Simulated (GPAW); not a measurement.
Crystal: TaC.

```
CELL_PARAMETERS angstrom
0.00000 2.22300 2.22300
2.22300 0.00000 2.22300
2.22300 2.22300 0.00000
ATOMIC_POSITIONS crystal
Ta 0.00000 0.00000 0.00000
C 0.50000 0.50000 0.50000
```

* Program: GPAW 26.7.0
* Task: relaxation of cell and atoms
* Functional: PBE
* Potentials or basis: GPAW PAW data sets (gpaw-data 1.2.1)
* Cutoff: 800 eV
* Basis: pw
* k mesh: 10 × 10 × 10
* Occupations: fermi-dirac, width 0.05 eV
* Spin: no spin polarisation

At the start: pressure 7.3 GPa; volume 10.99 Å³/atom.

Task: Where does the relaxation end?

Result: Over 3 steps the energy falls by 5.5 meV/atom and the volume is 11.22 Å³/atom (+2.1 %); space group Fm-3m (No. 225, to 0.05 Å).

The path:
| step | energy change (eV) | largest force (eV/Å) | pressure (GPa) | volume (Å³) |
| --- | --- | --- | --- | --- |
| 1 | 0.0000 | 0.0000 | 7.25 | 21.97 |
| 2 | -0.0082 | 0.0000 | 3.54 | 22.21 |
| 3 | -0.0111 | 0.0000 | 0.08 | 22.44 |

Final structure:
```
Ta C
1.0
     0.00000    2.23866    2.23866
     2.23866    0.00000    2.23866
     2.23866    2.23866    0.00000
Ta C
1 1
Direct
  0.00000 0.00000 0.00000
  0.50000 0.50000 0.50000
```

Caveat: the real-space grid changes only in steps as the cell moves.

Run time: the PBE cell relaxation behind this (2 atoms in its input) took 59 s of wall time on one thread of Arm Neoverse V1. The host was shared with other jobs.
